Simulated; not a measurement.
## Field gradients of Ca2ThSi8O20 from run to run

Cell of run 1: a structure deposited in the COD, its atoms then relaxed with PBE in this cell.

Space group I422 (No. 97); a = 7.4830, c = 14.8930 Å.

```csv
site,Wyckoff,site symmetry,x,y,z
Ca,4c,222.,0.5000,0.0000,0.0000
Th,2a,422,0.0000,0.0000,0.0000
Si,16k,1,0.3319,0.2520,0.1461
O12,8j,..2,0.7952,0.2952,0.2500
O16,16k,1,0.2562,0.1024,0.0804
O24,16k,1,0.2526,0.4516,0.1239
```

One atom of each set is listed; the run and its k-mesh use a cell of 31 atoms with edges of 9.13, 9.13, 9.13 Å.

All runs are DFT with the program (plane waves and PAW, scalar-relativistic unless spin–orbit coupling is named, Γ-centred meshes, Fermi–Dirac smearing where given) in this cell.

Run 1: PBE, atoms relaxed; 420 eV, 4×4×4 k-points, smearing 0.02 eV.
Run 2: r2SCAN, at the relaxed atoms; 500 eV, 4×4×4 k-points, smearing 0.02 eV.
Run 3: PBE with spin–orbit coupling, at the relaxed atoms; 420 eV, 4×4×4 k-points, smearing 0.02 eV.

```tsv
run	Ca V_zz (η)	Th V_zz (η)	O16 V_zz (η)
1	-5.34 (0.74)	48.0 (0.00)	5.16 (0.23)
2	-5.54 (0.72)	49.3 (0.00)	5.05 (0.19)
3	?	?	?
```

V_zz in 10²¹ V/m²; 3 of the 6 sets of like atoms are followed.

Task: Estimate the row of run 3.

Result: Ca: -5.35 (0.73); Th: 48.5 (0.00); O16: 5.18 (0.23). It lies nearest to run 1, from whose tensors on these sites it differs by 0.50 at most (largest principal value of the difference, on Th). Taken one at a time, the functional (r2SCAN with its higher cutoff) moves the tensors on these sites by up to 1.32 (largest principal value of the change, on Th), spin–orbit coupling by 0.50 (Th).

In run 2 the atoms aren't at the calculated equilibrium (largest force 0.48 eV/Å).

Run times: 3 timed runs behind this (inputs of 31 atoms) took 1.9 to 10 min of wall time each, on one thread of Intel Xeon 6975P-C (Granite Rapids). Launch command: `dft run input.yaml --threads 1 --pin off --max-ram 3072MiB --backend cpu --events-out ev --progress --plain --runs-dir out`. The hosts were shared, so the times are rough. The program was a development build.
